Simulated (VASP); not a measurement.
# MgTe (Fm-3m) in VASP: notebook, part 3 of 3

VASP 6.6.1. Earlier steps stand in the parts before.

## Step 5: Single point, PBE

Contents of INCAR:

```
SYSTEM = MgTe
PREC     = Accurate       ! precision mode
ENCUT    = 520            ! plane-wave cutoff, eV
EDIFF    = 1E-7           ! SCF threshold, eV
ISMEAR   = 0              ! smearing method
SIGMA    = 0.1            ! smearing width, eV
LREAL    = .False.        ! projectors in reciprocal space
LASPH    = .True.         ! aspherical terms in the spheres
NELM     = 60             ! most SCF steps
ALGO     = Normal         ! electronic algorithm
ISIF     = 2              ! what is computed and relaxed
LWAVE    = .False.        ! write WAVECAR
LCHARG   = .False.        ! write CHGCAR
GGA      = PE             ! functional
NBANDS   = 11             ! bands
```

Contents of KPOINTS:

```
Automatic mesh
0
Gamma
  6 6 6
  0 0 0
```

Contents of POSCAR:

```
MgTe
1.0
    0.0000000000      2.9723952200      2.9723952200
    2.9723952200      0.0000000000      2.9723952200
    2.9723952200      2.9723952200      0.0000000000
Mg Te
1 1
Direct
    0.0000000000      0.0000000000      0.0000000000
    0.5000000000      0.5000000000      0.5000000000
```

Potentials or basis: VASP PAW PBE potentials, release 64 (Mg, Te).

On the command line:

```bash
$ cat potpaw_PBE.64/Mg/POTCAR potpaw_PBE.64/Te/POTCAR > POTCAR
$ mpirun -np 1 vasp_std > vasp.out
```

OUTCAR:

```text
SYSTEM = MgTe
   PREC = Accurate
   ENCUT = 520
   EDIFF = 1E-7
   ISMEAR = 0
   LREAL = .False.
   LASPH = .True.
   NELM = 60
   ISIF = 2
   GGA = PE

 ion  position               nearest neighbor table
   1  0.000  0.000  0.000-   2 2.97   2 2.97   2 2.97   2 2.97   2 2.97   2 2.97
   2  0.500  0.500  0.500-   1 2.97   1 2.97   1 2.97   1 2.97   1 2.97   1 2.97

  LATTYP: Found a face centered cubic cell.
 ALAT       =     5.9447904400

  Lattice vectors:

 A1 = (   0.0000000000,   2.9723952200,   2.9723952200)
 A2 = (   2.9723952200,   0.0000000000,   2.9723952200)
 A3 = (   2.9723952200,   2.9723952200,   0.0000000000)

Analysis of symmetry for initial positions (statically):
=====================================================================
 Subroutine PRICEL returns:
 Original cell was already a primitive cell.

 Routine SETGRP: Setting up the symmetry group for a
 face centered cubic supercell.

 Subroutine GETGRP returns: Found 48 space group operations
 (whereof 48 operations were pure point group operations)
 out of a pool of 48 trial point group operations.

The static configuration has the point symmetry O_h .

Analysis of symmetry for dynamics (positions and initial velocities):
=====================================================================
 Subroutine PRICEL returns:
 Original cell was already a primitive cell.

 Routine SETGRP: Setting up the symmetry group for a
 face centered cubic supercell.

 Subroutine GETGRP returns: Found 48 space group operations
 (whereof 48 operations were pure point group operations)
 out of a pool of 48 trial point group operations.

The dynamic configuration has the point symmetry O_h .

 Subroutine INISYM returns: Found 48 space group operations
 (whereof 48 operations are pure point group operations),
 and found     1 'primitive' translations

----------------------------------------------------------------------------------------

                                     Primitive cell

  volume of cell :      52.5230

  direct lattice vectors                    reciprocal lattice vectors
     0.000000000  2.972395220  2.972395220    -0.168214508  0.168214508  0.168214508
     2.972395220  0.000000000  2.972395220     0.168214508 -0.168214508  0.168214508
     2.972395220  2.972395220  0.000000000     0.168214508  0.168214508 -0.168214508

  length of vectors
     4.203601633  4.203601633  4.203601633     0.291356075  0.291356075  0.291356075

  position of ions in fractional coordinates (direct lattice)
     0.000000000  0.000000000  0.000000000
     0.500000000  0.500000000  0.500000000

  ion indices of the primitive-cell ions
   primitive index   ion index
                 1           1
                 2           2

----------------------------------------------------------------------------------------

 KPOINTS: Automatic mesh

Automatic generation of k-mesh.
 Grid dimensions read from file:
 generate k-points for:    6    6    6

 Generating k-lattice:

  Cartesian coordinates                     Fractional coordinates (reciprocal lattice)
    -0.028035751  0.028035751  0.028035751     0.166666667  0.000000000  0.000000000
     0.028035751 -0.028035751  0.028035751     0.000000000  0.166666667  0.000000000
     0.028035751  0.028035751 -0.028035751     0.000000000  0.000000000  0.166666667

  Length of vectors
     0.048559346  0.048559346  0.048559346

  Shift w.r.t. Gamma in fractional coordinates (k-lattice)
     0.000000000  0.000000000  0.000000000

 Subroutine IBZKPT returns following result:
 ===========================================

 Found     16 irreducible k-points:

 Following reciprocal coordinates:
            Coordinates               Weight
  0.000000  0.000000  0.000000      1.000000
  0.166667  0.000000  0.000000      8.000000
  0.333333  0.000000  0.000000      8.000000
  0.500000  0.000000  0.000000      4.000000
  0.166667  0.166667  0.000000      6.000000
  0.333333  0.166667  0.000000     24.000000
[... 8 lines left out ...]
 -0.333333  0.333333  0.166667     24.000000
 -0.333333  0.500000  0.166667     12.000000
   k-points           NKPTS =     16   k-points in BZ     NKDIM =     16   number of bands    NBANDS=     11
   number of dos      NEDOS =    301   number of ions     NIONS =      2
   total plane-waves  NPLWV =  32768
   dimension x,y,z NGX =    32 NGY =   32 NGZ =   32
   dimension x,y,z NGXF=    64 NGYF=   64 NGZF=   64
   ions per type =               1   1
   NGX,Y,Z   is equivalent  to a cutoff of  12.66, 12.66, 12.66 a.u.
   NGXF,Y,Z  is equivalent  to a cutoff of  25.31, 25.31, 25.31 a.u.
 SYSTEM =  MgTe
   PREC   = accura    normal or accurate (medium, high low for compatibility)
   ISTART =      0    job   : 0-new  1-cont  2-samecut
   ICHARG =      2    charge: 1-file 2-atom 10-const
   ISPIN  =      1    spin polarized calculation?
   LNONCOLLINEAR =      F non collinear calculations
   LSORBIT =      F    spin-orbit coupling
   LASPH  =      T    aspherical Exc in radial PAW
   ENCUT  =  520.0 eV  38.22 Ry    6.18 a.u.   7.82  7.82  7.82*2*pi/ulx,y,z
   NELM   =     60;   NELMIN=  2; NELMDL= -5     # of ELM steps
   EDIFF  = 0.1E-06   stopping-criterion for ELM
   LREAL  =      F    real-space projection
   EDIFFG = 0.1E-05   stopping-criterion for IOM
   NSW    =      0    number of steps for IOM
   IBRION =     -1    ionic relax: 0-MD 1-quasi-New 2-CG
   NFREE  =      0    steps in history (QN), initial steepest desc. (CG)
   ISIF   =      2    stress and relaxation
   ISYM   =      2    0-nonsym 1-usesym 2-fastsym
   POTIM  = 0.5000    time-step for ionic-motion
   TEBEG  =    0.0;   TEEND  =   0.0 temperature during run
   PSTRESS=    0.0 pullay stress
   NELECT =       8.0000    total number of electrons
   NUPDOWN=      -1.0000    fix difference up-down
   EMIN   =  10.00;   EMAX   =-10.00  energy-range for DOS
   EFERMI =   0.00;   METHOD = LEGACY
   ISMEAR =     0;   SIGMA  =   0.10  broadening in eV -4-tet -1-fermi 0-gaus
   EFERMI_NEDOS =   21; number of points for ismear=-14 and -15
   IALGO  =     38    algorithm
   IMIX   =      4    mixing-type and parameters
     AMIX     =   0.40;   BMIX     =  1.00
     AMIX_MAG =   1.60;   BMIX_MAG =  1.00
  volume/ion in A,a.u.               =      26.26       177.22
  Fermi-wavevector in a.u.,A,eV,Ry     =   0.874289  1.652166 10.400035  0.764381
  Thomas-Fermi vector in A             =   1.993799
   LORBIT       =      0    0 simple, 1 ext, 2 COOP (PROOUT), +10 PAW based schemes
   GGA     = PE    functional components
   LHFCALC =     F    Hartree Fock is set to
   AEXX    =    0.0000 exact exchange contribution
   IVDW    =     0    specifies the selected vdW correction
   LEPSILON=     F    determine dielectric tensor
   LRPA    =     F    only Hartree local field effects (RPA)
 non-spin polarized calculation
 Gauss-broadening in eV      SIGMA  =   0.10
  energy-cutoff  :      520.00
  volume of cell :       52.52
 maximum number of plane-waves:      1428
   NGX = 15   NGY = 15   NGZ = 15

 number of electron       7.9999999 magnetization

 Free energy of the ion-electron system (eV)
  ---------------------------------------------------
  ext. energy  EPLUGINS =         0.00000000
  ---------------------------------------------------
  free energy    TOTEN  =        -6.26431361 eV

  energy without entropy =       -6.26429803  energy(sigma->0) =       -6.26430582

 E-fermi :   4.7877     XC(G=0):  -9.0859

 val. band max:        4.5728026803   @ k =   0.0000   0.0000   0.0000
 cond. band min:       5.0024153715   @ k =   0.5000   0.5000   0.0000
 fundamental gap:      0.4296126911
 Fermi energy:         4.7876501054

 k-point     1 :       0.0000    0.0000    0.0000
  band No.  band energies     occupation
      1      -6.8499      2.00000
      2       4.5728      1.99762
      3       4.5728      1.99762
      4       4.5728      1.99762
      5       6.7591      0.00000
      6      10.5699      0.00000
      7      10.5699      0.00000
      8      10.5699      0.00000
      9      12.7888      0.00000
     10      12.7888      0.00000
     11      12.9115      0.00000
[... 197 lines left out ...]
 k-point    16 :      -0.3333    0.5000    0.1667
  band No.  band energies     occupation
      1      -5.3400      2.00000
      2       0.8739      2.00000
      3       1.9248      2.00000
      4       1.9953      2.00000
      5       6.8601      0.00000
      6       9.3462      0.00000
      7      11.0169      0.00000
      8      12.8407      0.00000
      9      15.0166      0.00000
     10      16.1175      0.00000
     11      17.0345      0.00000

------------------------ aborting loop because EDIFF is reached ----------------------------------------

  FORCE on cell =-STRESS in cart. coord.  units (eV):
  Direction    XX          YY          ZZ          XY          YZ          ZX
  --------------------------------------------------------------------------------------
  -------------------------------------------------------------------------------------
  Total        0.2355965      0.2355965      0.2355965      0.0000000      0.0000000     -0.0000000
  in kB        7.1867045      7.1867045      7.1867045      0.0000000      0.0000000     -0.0000000
  external PRESSURE =       7.1867045 kB  Pullay stress =       0.0000000 kB

 VOLUME and BASIS-vectors are now :
 -----------------------------------------------------------------------------
  energy-cutoff  :      520.00
  volume of cell :       52.52
      direct lattice vectors                 reciprocal lattice vectors
     0.000000000  2.972395220  2.972395220    -0.168214508  0.168214508  0.168214508
     2.972395220  0.000000000  2.972395220     0.168214508 -0.168214508  0.168214508
     2.972395220  2.972395220  0.000000000     0.168214508  0.168214508 -0.168214508

 POSITION                                       TOTAL-FORCE (eV/Angst)
 -----------------------------------------------------------------------------------
      0.00000      0.00000      0.00000        -0.000000      0.000000     -0.000000
      2.97240      2.97240      2.97240         0.000000     -0.000000      0.000000
 -----------------------------------------------------------------------------------
    total drift:                               -0.000000     -0.000000      0.000000

  FREE ENERGIE OF THE ION-ELECTRON SYSTEM (eV)
  ---------------------------------------------------
  free  energy   TOTEN  =        -6.2643136067 eV

  energy  without entropy=       -6.2642980302  energy(sigma->0) =       -6.26430582
```

Wall time 5.3 s (1 thread of Intel Xeon 6975P-C (Granite Rapids), shared host); peak memory 0.17 GiB.

What came out:

* Free energy: -6.2643 eV
* Pressure: 0.7 GPa
* Band gap on the k mesh: 0.43 eV, indirect (least direct gap 2.19 eV)

Caveat: spin-orbit coupling is left out, which moves the levels of the heavy elements. A k mesh can miss the band edges.

## Step 6: Overview

| potentials or basis | cell | k mesh | smearing | gap on the mesh (eV) | pressure (GPa) |
| --- | --- | --- | --- | --- | --- |
| VASP PAW PBE potentials, release 64 (Mg, Se) | Te replaced by Se, lengths x 0.961, strained and moved within the space group | 6 × 6 × 6 | gaussian 0.1 eV | 1.59 | -4.7 |
| VASP PAW PBE potentials, release 64 (Mg, Te) | strained and moved within a subgroup | 10 × 10 × 10 | gaussian 0.05 eV | 0.02 | -2.5 |
| VASP PAW PBE potentials, release 64 (Mg, Te) | strained and moved within the space group | 10 × 10 × 10 | gaussian 0.05 eV | 0.42 | -0.7 |
| VASP PAW PBE potentials, release 64 (Mg, Te) | as given | 6 × 6 × 6 | gaussian 0.1 eV | 0.43 | 0.7 |

Alike in all rows: task single point; level PBE; no spin polarisation; cutoff (eV) 520.

Caveats: spin-orbit coupling is left out, which moves the levels of the heavy elements (some runs).

Absolute energies hang on the potentials; compare differences alone.
